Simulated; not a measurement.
Calculated 119Sn Mössbauer parameters for Cs2SnAu2S4

Cell: a COD entry, ions relaxed with PBE at fixed cell.

```cif
data_Cs2SnAu2S4
_symmetry_space_group_name_H-M 'Fddd:1'
_symmetry_Int_Tables_number 70
_cell_length_a 6.1430
_cell_length_b 14.2960
_cell_length_c 24.5780
_cell_angle_alpha 90.000
_cell_angle_beta 90.000
_cell_angle_gamma 90.000
loop_
_atom_site_label
_atom_site_type_symbol
_atom_site_symmetry_multiplicity
_atom_site_Wyckoff_symbol
_atom_site_fract_x
_atom_site_fract_y
_atom_site_fract_z
Cs Cs 16 g 0.2500 0.2500 0.4322
Sn Sn 8 a 0.0000 0.0000 0.0000
S S 32 h 0.2099 0.6033 0.4402
Au Au 16 g 0.7500 0.7500 0.8146
```

One atom of each set is listed; the run and its k-mesh use a cell of 18 atoms with edges of 14.22, 12.67, 7.78 Å.

Computed with an electronic-structure code: DFT, PBE, plane waves and PAW, scalar-relativistic, 420 eV cutoff, Γ-centred 5×5×5 k-points, Fermi–Dirac smearing 0.02 eV.

Isomer shifts (against SnO₂) follow from the electron density at the nucleus, δ = α(ρ − ρ₀), with α = 0.099 mm s⁻¹ a₀³ and ρ₀ = 183191.44 a₀⁻³ from a line fitted to 8 measured compounds at this level of theory (rms miss 0.12 mm/s). ΔE_Q = ½eQV_zz(1 + η²/3)^½ with Q = -0.132 b for the 23.9 keV state.

Task: Give the isomer shift and quadrupole splitting of each Sn site.

Result: 

| site | atoms | first shell | ρ − ρ₀ (a₀⁻³) | δ (mm/s) | ΔE_Q (mm/s) | η |
| --- | --- | --- | --- | --- | --- | --- |
| Sn | 2 | 4 S at 2.45 Å | 14.6 | 1.44 | -0.50 | 0.30 |

The shift of Sn is between ionic Sn(IV) and covalent tin.

Without spin–orbit coupling (the program notes it for Sn) the gradients can shift by some per cent, and by up to a factor of two, as the program warns.

The relaxation (3 steps) took 4.6 min of wall time (4.3 min of CPU time) and 1.8 GiB at its peak, on 1 thread of Intel Xeon Platinum 8488C (Sapphire Rapids) (x86_64; 16 cores open to the job, memory cap 3.0 GiB, no GPU), a shared host with a load of 0.6 a core.
